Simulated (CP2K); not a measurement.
Crystal: TiClO.

```
Ti Cl O
1.0
     3.38000    0.00000    0.00000
     0.00000    3.79000    0.00000
     0.00000    0.00000    8.03000
Ti Cl O
2 2 2
Direct
  0.50000 0.00000 0.87800
  0.00000 0.50000 0.12200
  0.00000 0.00000 0.68000
  0.50000 0.50000 0.32000
  0.00000 0.00000 0.06500
  0.50000 0.50000 0.93500
```

Base run:

* Program: CP2K 2026.2
* Functional: PBE
* Potentials or basis: POTENTIAL_UZH Ti GTH-PBE-q12, Cl GTH-PBE-q7, O GTH-PBE-q6; TZVP-MOLOPT-PBE-GTH basis
* Density cutoff: 8163 eV
* k mesh: 8 × 7 × 4
* Occupations: fermi-dirac, width 0.05 eV
* Spin: no spin polarisation

Its results: band gap on the k mesh none (metal or under the smearing width); pressure 2.6 GPa; largest force 1.636 eV/Å.

Problem. The run is repeated on the same cell with these changes: functional from PBE to PBEsol; occupations from fermi-dirac, width 0.05 eV to fermi-dirac, width 0.1 eV. What comes out?

Solution. Band gap on the k mesh none (metal or under the smearing width); pressure -0.9 GPa; largest force 1.773 eV/Å.

Caveats: the cell's inner coordinates are idealised or old, which leaves forces on the atoms; this functional lacks dispersion, which binds the layers, so the pressure and a relaxed spacing across them are unreliable; the basis of atomic orbitals isn't converged, which shifts pressures, moduli and gaps; semilocal functionals often make such compounds metallic where correlation or magnetic order opens a gap, which also shifts bond lengths; the potentials were made for another functional, which shifts forces and pressure (some runs).

Wall times with 6 atoms in the input: PBEsol band structure, 52 s; PBE band structure, 52 s. They ran on 2 threads of Arm Neoverse V2. Launch command: `OMP_NUM_THREADS=2 cp2k.psmp -i ticlo_bands.inp -o ticlo_bands.out`. Each time covers all that its run computed. The hosts were shared with other jobs, which can slow a run.
